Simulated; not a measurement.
ZrH: stable or not

It was reached by relaxing an invented guess, and it needn't be the stable form of this composition.

All numbers below come from an electronic-structure code, DFT PBE, scalar-relativistic, plane waves, PAW. Cutoff 420 eV, Γ-centred 20×20×20 mesh (2-atom cell), Gaussian smearing of 0.10 eV, no spin polarisation.

```yaml
crystal:
  lattice:
    - [0.00000, 2.29794, 2.29794]
    - [2.29794, 0.00000, 2.29794]
    - [2.29794, 2.29794, 0.00000]
  atoms:
    - { symbol: Zr, position: [0.50000, 0.50000, 0.50000] }
    - { symbol: H, position: [0.00000, 0.00000, 0.00000] }
```

Energies over the elements count from the elements' standard structures at the same level (H₂ as a molecule), with no fitted energy shifts.

**Question.** These tests were run: energy against the elements; phonons at Γ. What do they show?

**Answer.**

```json
{"test": "energy against the elements", "result": "−0.32 eV/atom"}
{"test": "phonons at Γ", "result": "lowest optical mode 749 cm⁻¹"}
```

It fails none of these tests. Whether a mixture of other phases lies lower isn't tested here. Phonons away from Γ weren't computed.

With hydrogen, zero-point motion can shift formation energies by some tens of meV/atom. The run for the phonons used a 20×20×20 k mesh and Fermi–Dirac smearing of 0.15 eV. Another cell of ZrH relaxed alike, in P4_2/mmc (a cell as deposited in COD), lies 112 meV/atom lower, so this cell isn't the stable form at this level.

Wall time of the runs, where recorded: PBE single point (2 runs, 2 atoms), 0.73 to 2.1 s each; PBE cell relaxation (3 runs, 2 to 4 atoms), 3.8 to 49 s each; PBE phonon run, 47 s. They ran on one thread of Arm Neoverse V1. Each time covers all that its run computed. The hosts were shared, so the times are rough. The program was a development build.
